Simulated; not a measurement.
Runs of the program on TaRu. The structure is tetragonal, space group P4/mmm (No. 123). The conventional cell has a = 3.053 Å, b = 3.053 Å, c = 3.389 Å, α = 90.00°, β = 90.00°, γ = 90.00°. Ta (site symmetry 4/mmm) has 8 Ru at 2.74 Å and 4 Ta at 3.05 Å as nearest neighbours. Ru (site symmetry 4/mmm) has 8 Ta at 2.74 Å and 4 Ru at 3.05 Å as nearest neighbours.

```tsv
task	level	potentials or basis	cutoff (eV)	smearing	basis error allowed	gap on the mesh (eV)	pressure (GPa)	V0 of scaled cells (Å³/atom)	B0 (GPa)
equation of state	PBEsol	all-electron LAPW, scalar-relativistic	-	fermi-dirac 0.05 eV	0.001 eV/atom	-	-	15.50	272
equation of state	LDA	all-electron LAPW, scalar-relativistic	-	fermi-dirac 0.05 eV	0.001 eV/atom	-	-	15.18	287
band structure	PBEsol	all-electron LAPW, non-relativistic	272	fermi-dirac 0.05 eV	0.001 eV/atom	-	4.8	-	-
equation of state	PBEsol	all-electron LAPW, scalar-relativistic	-	fermi-dirac 0.05 eV	0.0005 eV/atom	-	-	15.50	272
band structure	PBEsol	all-electron LAPW, inner shells corrected to Dirac's equation	274	fermi-dirac 0.05 eV	0.001 eV/atom	-	(b)	-	-
equation of state	r2SCAN	all-electron LAPW, scalar-relativistic	-	fermi-dirac 0.05 eV	0.001 eV/atom	-	-	(a)	268
single point	PBEsol	all-electron LAPW, scalar-relativistic	274	fermi-dirac 0.05 eV	0.001 eV/atom	none	-5.0	-	-
single point	LDA	all-electron LAPW, scalar-relativistic	274	gaussian 0.05 eV	0.001 eV/atom	none	-10.4	-	-
```

Alike in all rows: no spin polarisation; cell as given; k mesh 9 × 9 × 8.

Question: Estimate the missing entries.

Answer: (a) 15.73; (b) -4.9.

Caveats: the cell was scaled at fixed shape and fractional positions, which overstates the stiffness of a crystal with free parameters, most of all of layers and chains (some runs); relativity is left out, which matters for the heavier elements (some runs).

A k mesh can miss the band edges, and the runs leave out spin-orbit coupling on Ru, Ta.

A gap of «none» marks a metal or a gap under the smearing width.

Not every run made on this cell is shown here.

Wall time of the runs with 2 atoms in the input: PBEsol single point, 39 s; LDA single point, 46 s; PBEsol band structure (2 runs), 55 to 56 s each; LDA equation of state, 4.1 min; r2SCAN equation of state, 4.4 min; PBEsol equation of state (2 runs), 4.3 to 5.4 min each. They ran on one thread of various AMD EPYC and Arm Neoverse processors. Each time covers all that its run computed. The hosts were shared with other jobs. The program was a development build.
